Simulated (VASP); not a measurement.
# CaF2 (Fluorite) (Fm-3m) in VASP: further runs, part 2 of 3

VASP 6.6.1.

## (4) Dielectric tensor, PBEsol

This run uses another cell than the first one, of 13.55 Å³/atom, 1.018 times its volume.

INCAR reads:

```
ALGO = Fast
EDIFF = 1E-8
ENCUT = 600
GGA = PS
ISIF = 2
ISMEAR = 0
KPAR = 2
LASPH = T
LCHARG = F
LEPSILON = T
LREAL = F
LWAVE = F
NELM = 80
PREC = Accurate
SIGMA = 0.03
```

KPOINTS reads:

```
k-points
0
Monkhorst-Pack
  14 14 14
```

POSCAR reads:

```
CaF2                                    
1.0
    0.0000000000      2.7288777674      2.7288777674
    2.7288777674      0.0000000000      2.7288777674
    2.7288777674      2.7288777674     -0.0000000000
  Ca              F             
     1     2
Direct
     1.0000000000000000    1.0000000000000000    0.0000000000000000
     0.2500000000000000    0.2500000000000000    0.2500000000000000
     0.7500000000000000    0.7500000000000000    0.7500000000000000
```

Potentials or basis: VASP PAW PBE potentials, release 64 (Ca_sv, F).

On the command line:

```sh
> cat potpaw_PBE.64/Ca_sv/POTCAR potpaw_PBE.64/F/POTCAR > POTCAR
> mpirun -np 2 vasp_std > vasp.out
```

OUTCAR:

```text
EDIFF = 1E-8
   ENCUT = 600
   GGA = PS
   ISIF = 2
   ISMEAR = 0
   LASPH = T
   LEPSILON = T
   LREAL = F
   NELM = 80
   PREC = Accurate

 ion  position               nearest neighbor table
   1  0.000  0.000  0.000-   3 2.36   3 2.36   3 2.36   2 2.36   3 2.36   2 2.36   2 2.36   2 2.36

   2  0.250  0.250  0.250-   1 2.36   1 2.36   1 2.36   1 2.36
   3  0.750  0.750  0.750-   1 2.36   1 2.36   1 2.36   1 2.36

  LATTYP: Found a face centered cubic cell.
 ALAT       =     5.4577555348

  Lattice vectors:

 A1 = (   0.0000000000,   2.7288777674,   2.7288777674)
 A2 = (   2.7288777674,   0.0000000000,   2.7288777674)
 A3 = (   2.7288777674,   2.7288777674,   0.0000000000)

Analysis of symmetry for initial positions (statically):
=====================================================================
 Subroutine PRICEL returns:
 Original cell was already a primitive cell.

 Routine SETGRP: Setting up the symmetry group for a
 face centered cubic supercell.

 Subroutine GETGRP returns: Found 48 space group operations
 (whereof 48 operations were pure point group operations)
 out of a pool of 48 trial point group operations.

The static configuration has the point symmetry O_h .

Analysis of symmetry for dynamics (positions and initial velocities):
=====================================================================
 Subroutine PRICEL returns:
 Original cell was already a primitive cell.

 Routine SETGRP: Setting up the symmetry group for a
 face centered cubic supercell.

 Subroutine GETGRP returns: Found 48 space group operations
 (whereof 48 operations were pure point group operations)
 out of a pool of 48 trial point group operations.

The dynamic configuration has the point symmetry O_h .

 Subroutine INISYM returns: Found 48 space group operations
[... 641 lines left out ...]
          -0.000000     2.392812     0.000000
           0.000000    -0.000000     2.392812
 ------------------------------------------------------

 Free energy of the ion-electron system (eV)
  ---------------------------------------------------
  ---------------------------------------------------
  free energy    TOTEN  =        -0.15864279 eV

  energy without entropy =       -0.15864279

------------------------ aborting loop because EDIFF is reached ----------------------------------------

--------------------------------------- Ionic step        2  -------------------------------------------

------------------------ aborting loop because EDIFF is reached ----------------------------------------

--------------------------------------- Ionic step        3  -------------------------------------------

 Free energy of the ion-electron system (eV)
  ---------------------------------------------------
  ---------------------------------------------------
  free energy    TOTEN  =        -0.15864279 eV

  energy without entropy =       -0.15864279

------------------------ aborting loop because EDIFF is reached ----------------------------------------

 PIEZOELECTRIC TENSOR FIELD DIRECTION 3  (e Angst)
 -----------------------------------------------------------------------------
     0.00010  0.00000  0.00000           (  0.00000  0.00000  0.00000)
     0.00000  0.00010 -0.00000           (  0.00000  0.00000  0.00000)
     0.00000 -0.00000 -0.00015           (  0.00000  0.00000 -0.00001)

 PIEZOELECTRIC TENSOR FIELD DIRECTION 3  (C/m^2)
 -----------------------------------------------------------------------------
     0.00004  0.00000  0.00000
     0.00000  0.00004 -0.00000
     0.00000 -0.00000 -0.00006

 MACROSCOPIC STATIC DIELECTRIC TENSOR (including local field effects in DFT)
 ------------------------------------------------------
           2.301538     0.000000     0.000000
          -0.000000     2.301538     0.000000
          -0.000000    -0.000000     2.301538
 ------------------------------------------------------

 PIEZOELECTRIC TENSOR (including local field effects)  for field in x, y, z        (e  Angst)
          XX          YY          ZZ          XY          YZ          ZX
  --------------------------------------------------------------------------------
  x     0.00000     0.00000     0.00000     0.00000     0.00000     0.00000
  y     0.00000     0.00000     0.00000     0.00000     0.00000     0.00000
  z     0.00000     0.00000     0.00000     0.00000     0.00000     0.00000

 PIEZOELECTRIC TENSOR (including local field effects)  for field in x, y, z        (C/m^2)
          XX          YY          ZZ          XY          YZ          ZX
  --------------------------------------------------------------------------------
  x     0.00000     0.00000     0.00000     0.00000     0.00000     0.00000
  y     0.00000     0.00000     0.00000     0.00000     0.00000     0.00000
  z     0.00000     0.00000     0.00000     0.00000     0.00000     0.00000

 BORN EFFECTIVE CHARGES (including local field effects) (in |e|, cummulative output)
 ---------------------------------------------------------------------------------
 ion    1
    1     2.36738     0.00000     0.00000
    2     0.00000     2.36738     0.00000
    3     0.00000     0.00000     2.36738
 ion    2
    1    -1.18369     0.00000     0.00000
    2     0.00000    -1.18369     0.00000
    3     0.00000     0.00000    -1.18369
 ion    3
    1    -1.18369     0.00000     0.00000
    2     0.00000    -1.18369     0.00000
    3     0.00000     0.00000    -1.18369
```

stdout:

```text
[... 52 lines left out ...]
```

It took 33 min on 2 MPI ranks of Intel Xeon Platinum 8259CL at 2.50GHz (Skylake/Cascade Lake), shared host; peak memory 1.3 GiB.

What came out:

| Property | Result |
| --- | --- |
| Electronic dielectric tensor (diagonal) | 2.30 |
| Born charges (mean of the diagonal) | Ca +2.37; F -1.18 e |

Electronic dielectric tensor:
```
2.30 0.00 0.00
0.00 2.30 0.00
0.00 0.00 2.30
```

Born effective charge tensors (e):
atom 1, Ca
```
2.37 0.00 0.00
0.00 2.37 0.00
0.00 0.00 2.37
```
atom 2, F
```
-1.18  0.00  0.00
 0.00 -1.18  0.00
 0.00  0.00 -1.18
```
atom 3, F
```
-1.18  0.00  0.00
 0.00 -1.18  0.00
 0.00  0.00 -1.18
```

Caveat: the PAW data sets were made with another functional, which shifts forces and pressure a little.

## (5) Phonons, PBEsol, target pressure 1.5 GPa, at which the enthalpy is minimised

POSCAR reads:

```
CaF2
1.0
    0.0000000000      2.7123156406      2.7123156406
    2.7123156406      0.0000000000      2.7123156406
    2.7123156406      2.7123156406      0.0000000000
  Ca              F
     1     2
Direct
     0.0000000000000000    0.0000000000000000    0.0000000000000000
     0.2500000000000000    0.2500000000000000    0.2500000000000000
     0.7500000000000000    0.7500000000000000    0.7500000000000000
```

INCAR.step1 reads:

```
ALGO = Fast
EDIFF = 1E-8
EDIFFG = -0.002
ENCUT = 600
GGA = PS
IBRION = 2
ISIF = 3
ISMEAR = 0
KPAR = 2
LASPH = T
LCHARG = F
LREAL = F
LWAVE = F
NELM = 80
NSW = 40
PREC = Accurate
PSTRESS = 15.0
SIGMA = 0.03
```

INCAR.step2 reads:

```
ALGO = Fast
EDIFF = 1E-8
ENCUT = 600
GGA = PS
IBRION = 6
ISIF = 2
ISMEAR = 0
KPAR = 2
LASPH = T
LCHARG = F
LREAL = F
LWAVE = F
NELM = 80
NFREE = 2
NSW = 1
POTIM = 0.015
PREC = Accurate
PSTRESS = 15.0
SIGMA = 0.03
```

KPOINTS reads:

```
k-points
0
Gamma
  8 8 8
```

Potentials or basis: VASP PAW PBE potentials, release 64 (Ca_sv, F).

On the command line:

```sh
> cat potpaw_PBE.64/Ca_sv/POTCAR potpaw_PBE.64/F/POTCAR > POTCAR
> cp INCAR.step1 INCAR
> mpirun -np 2 vasp_std > vasp.out
> cp CONTCAR POSCAR
> cp INCAR.step2 INCAR
> mpirun -np 2 vasp_std > vasp.out
```

OUTCAR:

```text
EDIFF = 1E-8
   ENCUT = 600
   GGA = PS
   IBRION = 6
   ISIF = 2
   ISMEAR = 0
   LASPH = T
   LREAL = F
   NELM = 80
   NFREE = 2
   NSW = 1
   POTIM = 0.015
   PREC = Accurate
   PSTRESS = 15.0

 ion  position               nearest neighbor table
   1  0.000  0.000  0.000-   3 2.34   3 2.34   3 2.34   2 2.34   3 2.34   2 2.34   2 2.34   2 2.34

   2  0.250  0.250  0.250-   1 2.34   1 2.34   1 2.34   1 2.34
   3  0.750  0.750  0.750-   1 2.34   1 2.34   1 2.34   1 2.34

  LATTYP: Found a face centered cubic cell.
 ALAT       =     5.3951049127

  Lattice vectors:

 A1 = (   0.0000000000,   2.6975524563,   2.6975524563)
 A2 = (   2.6975524563,   0.0000000000,   2.6975524563)
 A3 = (   2.6975524563,   2.6975524563,   0.0000000000)

Analysis of symmetry for initial positions (statically):
=====================================================================
 Subroutine PRICEL returns:
 Original cell was already a primitive cell.

 Routine SETGRP: Setting up the symmetry group for a
 face centered cubic supercell.

 Subroutine GETGRP returns: Found 48 space group operations
 (whereof 48 operations were pure point group operations)
 out of a pool of 48 trial point group operations.

The static configuration has the point symmetry O_h .

Analysis of symmetry for dynamics (positions and initial velocities):
=====================================================================
 Subroutine PRICEL returns:
 Original cell was already a primitive cell.

 Routine SETGRP: Setting up the symmetry group for a
 face centered cubic supercell.

 Subroutine GETGRP returns: Found 48 space group operations
 (whereof 48 operations were pure point group operations)
 out of a pool of 48 trial point group operations.

[... 275 lines left out ...]
 cond. band min:       6.4226862299   @ k =   0.0000   0.0000   0.0000
 fundamental gap:      7.3069807465
 Fermi energy:        -0.6545373224

 k-point     1 :       0.0000    0.0000    0.0000
  band No.  band energies     occupation
      1     -36.5208      2.00000
      2     -20.8004      2.00000
      3     -19.9519      2.00000
      4     -17.5453      2.00000
      5     -17.5450      2.00000
      6     -17.5450      2.00000
[... 485 lines left out ...]
--------------------------------------- Ionic step        5  -------------------------------------------

 number of electron      23.9999987 magnetization

 Free energy of the ion-electron system (eV)
  ---------------------------------------------------
  ext. energy  EPLUGINS =         0.00000000
  ---------------------------------------------------
  free energy    TOTEN  =       -17.82732486 eV

  energy without entropy =      -17.82718915  energy(sigma->0) =      -17.82725700

 E-fermi :   6.7925     XC(G=0): -10.0986

 val. band max:        6.4060260826   @ k =   0.0000   0.0000   0.0000
 cond. band min:       6.8148154200   @ k =   0.1250   0.0000   0.0000
 fundamental gap:      0.4087893374
 Fermi energy:         6.7925189205

 k-point     1 :       0.0000    0.0000    0.0000
  band No.  band energies     occupation
      1     -36.5223      2.00000
      2     -20.8127      2.00000
      3     -19.9648      2.00000
      4     -17.5470      2.00000
      5     -17.5468      2.00000
      6     -17.5462      2.00000
[... 481 lines left out ...]
  energy  without entropy=      -17.8271891503  energy(sigma->0) =      -17.82725700

  enthalpy is  TOTEN    =       -17.4597715228 eV   P V=        0.3675533356

 INTERNAL STRAIN TENSORS FROM DISPLACED ATOMS
 ============================================

 INTERNAL STRAIN TENSOR FOR ION    1 for displacements in x,y,z  (eV/Angst):
          X           Y           Z          XY          YZ          ZX
  --------------------------------------------------------------------------------
  x     0.00000     0.00000     0.00000     0.00000     0.00000     0.00000
  y     0.00000     0.00000     0.00000     0.00000     0.00000     0.00000
  z     0.00000     0.00000     0.00000     0.00000     0.00000     0.00000

 INTERNAL STRAIN TENSOR FOR ION    3 for displacements in x,y,z  (eV/Angst):
          X           Y           Z          XY          YZ          ZX
  --------------------------------------------------------------------------------
  x     0.00000     0.00000     0.00000     0.00000     3.13396     0.00000
  y    -0.00000     0.00000    -0.00000     0.00000     0.00000     3.13396
  z     0.00000     0.00000     0.00000     3.13396     0.00000     0.00000

 Eigenvectors and eigenvalues of the dynamical matrix
 ----------------------------------------------------

   1 f  =    9.860606 THz    61.956012 2PiTHz  328.914397 cm-1    40.780169 meV
             X         Y         Z           dx          dy          dz
      0.000000  0.000000  0.000000    -0.000000   -0.000000   -0.000000
      1.348776  1.348776  1.348776     0.354692   -0.611559   -0.013776
      4.046329  4.046329  4.046329    -0.354692    0.611559    0.013776
[... 43 lines left out ...]
   9 f/i=    0.017035 THz     0.107031 2PiTHz    0.568210 cm-1     0.070449 meV
             X         Y         Z           dx          dy          dz
      0.000000  0.000000  0.000000    -0.594682    0.337985    0.208132
      1.348776  1.348776  1.348776    -0.411188    0.233697    0.143911
      4.046329  4.046329  4.046329    -0.411188    0.233697    0.143911

 ELASTIC MODULI CONTR FROM IONIC RELAXATION (kBar)
 Direction    XX          YY          ZZ          XY          YZ          ZX
 --------------------------------------------------------------------------------
 XX          -0.0000     -0.0000     -0.0000     -0.0000     -0.0000      0.0000
 YY          -0.0000     -0.0000     -0.0000     -0.0000     -0.0000      0.0000
 ZZ          -0.0000     -0.0000     -0.0000      0.0000     -0.0000      0.0000
 XY          -0.0000     -0.0000      0.0000   -106.0654      0.0000     -0.0000
 YZ          -0.0000     -0.0000     -0.0000      0.0000   -106.0654      0.0000
 ZX           0.0000      0.0000      0.0000     -0.0000      0.0000   -106.0654
 --------------------------------------------------------------------------------
```

OUTCAR.step1:

```text
EDIFF = 1E-8
   EDIFFG = -0.002
   ENCUT = 600
   GGA = PS
   IBRION = 2
   ISIF = 3
[... 760 lines left out ...]
  --------------------------------------------------------------------------------------
  -------------------------------------------------------------------------------------
  Total        0.3674390      0.3674390      0.3674390      0.0000000     -0.0000000     -0.0000000
  in kB       14.9953359     14.9953359     14.9953359      0.0000000     -0.0000000     -0.0000000
  external PRESSURE =      -0.0046641 kB  Pullay stress =      15.0000000 kB
[... 22 lines left out ...]
  energy  without entropy=      -17.9016851406  energy(sigma->0) =      -17.90168514

  enthalpy is  TOTEN    =       -17.5341318051 eV   P V=        0.3675533356

 reached required accuracy - stopping structural energy minimisation
```

OSZICAR.step1:

```text
N       E                     dE             d eps       ncg     rms          rms(c)
DAV:   1     0.238270125088E+03    0.23827E+03   -0.15019E+04   928   0.170E+03
DAV:   2    -0.815082190783E+01   -0.24642E+03   -0.24297E+03  1160   0.409E+02
DAV:   3    -0.185586889656E+02   -0.10408E+02   -0.10398E+02  1120   0.954E+01
[... 65 lines left out ...]
RMM:  11    -0.179016851604E+02    0.38315E-07   -0.11054E-07   841   0.213E-03    0.861E-05
RMM:  12    -0.179016850968E+02    0.63600E-07   -0.59489E-08   753   0.181E-03    0.427E-04
RMM:  13    -0.179016851169E+02   -0.20045E-07   -0.19718E-08   653   0.135E-03    0.278E-04
RMM:  14    -0.179016851350E+02   -0.18149E-07   -0.52566E-08   627   0.121E-03    0.122E-04
RMM:  15    -0.179016851406E+02   -0.56261E-08   -0.14208E-08   575   0.105E-03
   3 F= -.17534132E+02 E0= -.17534132E+02  d E =-.302824E-02
```

It took 5.5 min on 2 MPI ranks of Intel Xeon Platinum 8259CL at 2.50GHz (Skylake/Cascade Lake), shared host; peak memory 0.25 GiB.

Results:

| Item | Value |
| --- | --- |
| Relaxed volume | 13.09 Å³/atom |
| Relaxed cell | a = 3.815 Å, b = 3.815 Å, c = 3.815 Å, α = 60.00°, β = 60.00°, γ = 60.00° |
| Space group after relaxing (to 0.05 Å) | Fm-3m (No. 225) |
| Highest phonon frequency at Γ, LO-TO splitting left out | 329 cm⁻¹ |

The path:
| step | energy change (eV) | largest force (eV/Å) | pressure (GPa) | volume (Å³) |
| --- | --- | --- | --- | --- |
| 1 | 0.0000 | 0.0000 | 0.02 | 39.91 |
| 2 | 0.0036 | 0.0000 | 1.63 | 39.20 |
| 3 | 0.0030 | 0.0000 | 1.50 | 39.26 |

Final structure:
```
Ca F
1.0
     0.00000    2.69755    2.69755
     2.69755    0.00000    2.69755
     2.69755    2.69755    0.00000
Ca F
1 2
Direct
  0.00000 0.00000 0.00000
  0.25000 0.25000 0.25000
  0.75000 0.75000 0.75000
```

Phonon frequencies in cm⁻¹ (negative: imaginary):
| q point | frequencies |
| --- | --- |
| (0.000, 0.000, 0.000) | -1 -1 -1 266 266 266 329 329 329 |

Caveat: the PAW data sets were made with another functional, which shifts forces and pressure a little.

[end of part 2 of 3]
